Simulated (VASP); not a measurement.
# ZrS₂: options of its dispersion term

ZrS₂, P-3m1 (no. 164), 3 atoms in the cell. PBE with TS with self-consistent screening; PAW potentials Zr_sv, S (PBE set). VASP 6.6.1.

Wanted: energy within 2 meV/atom; pressure within 0.1 GPa.

POSCAR:
```
ZrS2
1.0
    3.6913825498      0.0000000000      0.0000000000
   -1.8456912749      3.1968310632      0.0000000000
    0.0000000000      0.0000000000      6.0410770100
Zr S
1 2
Direct
    0.0000000000      0.0000000000      0.0000000000
    0.3333333333      0.6666666667      0.2379099700
    0.6666666667      0.3333333333      0.7620900300
```

## Self-consistent screening

| Self-consistent screening | Energy less reference (meV/atom) | Pressure (GPa) | SCF iterations | Time (s) |
|---|---|---|---|---|
| default | 0.0 | -0.89 | 15 | 22 |
| SCSRAD = 30 | 0.1 | -0.90 | 15 | 20 |
| SCSRAD = 60 | 0.0 | -0.90 | 15 | 21 |
| LSCALER0 = F | 99.0 | 0.54 | 15 | 27 |

Chosen: default; no other choice that stays within half of the tolerance saves 30 % of the time.

## The input

INCAR:
```
PREC     = Accurate       # precision mode
ENCUT    = 520            # plane-wave cutoff, eV
EDIFF    = 1E-7           # SCF threshold, eV
ISMEAR   = 0              # smearing method
SIGMA    = 0.02           # smearing width, eV
LREAL    = F              # projectors in reciprocal space
LASPH    = T              # aspherical terms in the spheres
ALGO     = Normal         # electronic algorithm
NELM     = 100            # most SCF steps
ISIF     = 2              # what is computed and relaxed
LWAVE    = F              # write WAVECAR
LCHARG   = F              # write CHGCAR
IVDW     = 2              # dispersion correction
LVDWSCS  = T             
```

KPOINTS:
```
k-points
0
Gamma
  6 6 3
```

Commands:
```
cat potpaw_PBE.64/Zr_sv/POTCAR potpaw_PBE.64/S/POTCAR > POTCAR
mpirun -np 1 vasp_std > vasp.out
```

Limits: the k mesh, the cutoff and the smearing weren't tested, and some of these options change the model, not its accuracy.

The chosen input took VASP 6.6.1 22 s on 1 core (Intel Xeon 6975P-C (Granite Rapids)), a shared host.
